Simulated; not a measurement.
Response of LaSb to small distortions

```yaml
crystal:
  lattice:
    - [0.00000, 3.28119, 3.28119]
    - [3.28119, 0.00000, 3.28119]
    - [3.28119, 3.28119, 0.00000]
  atoms:
    - { symbol: La, position: [0.00000, 0.00000, 0.00000] }
    - { symbol: Sb, position: [0.50000, 0.50000, 0.50000] }
```

Atom numbers follow the list: La1, Sb2.

Structure from Materials Project entry mp-1065 (possibly hypothetical), not relaxed further.

No spin–orbit coupling, which matters for the heavy atoms here.

All numbers below come from DFT, r2SCAN, all-electron PAW with datasets made for the crystal, scalar-relativistic.

The runs use a Γ-centred 9×9×9 k mesh, Fermi–Dirac smearing of 0.05 eV, cutoff 260 eV (chosen by the program for this cell), no spin polarisation.

The unchanged cell is at 0.04 GPa.

In a metal, stresses and small energies carry noise from the k mesh.

x, y and z are the Cartesian axes of the cell as listed; fractional coordinates follow a strain, and an engineering shear is twice the off-diagonal strain component.

(1) One change gave: energy change +4 meV/atom; stress change (xx, yy, zz, yz, xz, xy) 0.00, 0.00, -0.02, 0.00, 0.00, -0.88 GPa, compression positive. Which change was it?
A. atom 2 (Sb) moved by (0.0462, 0.0462, 0.0462) Å
B. xy engineering shear strain of +4 %
C. z strained by -1 % at fixed volume

Answers

(1) B. For z strained by -1 % at fixed volume: energy change +2 meV/atom; stress change (xx, yy, zz, yz, xz, xy) -0.56, -0.56, 1.22, 0.00, 0.00, 0.00 GPa, compression positive. For atom 2 (Sb) moved by (0.0462, 0.0462, 0.0462) Å: energy change +5 meV/atom; stress change (xx, yy, zz, yz, xz, xy) 0.09, 0.09, 0.09, -0.04, -0.04, -0.04 GPa, compression positive; change of the force on Sb2 (-0.152, -0.152, -0.152) eV/Å.

Run times: 4 timed runs behind this (inputs of 2 atoms) took 25 to 55 s of wall time each, on one thread of Arm Neoverse V1 (where recorded). Some hosts were shared, so the times are rough. The program was a development build.
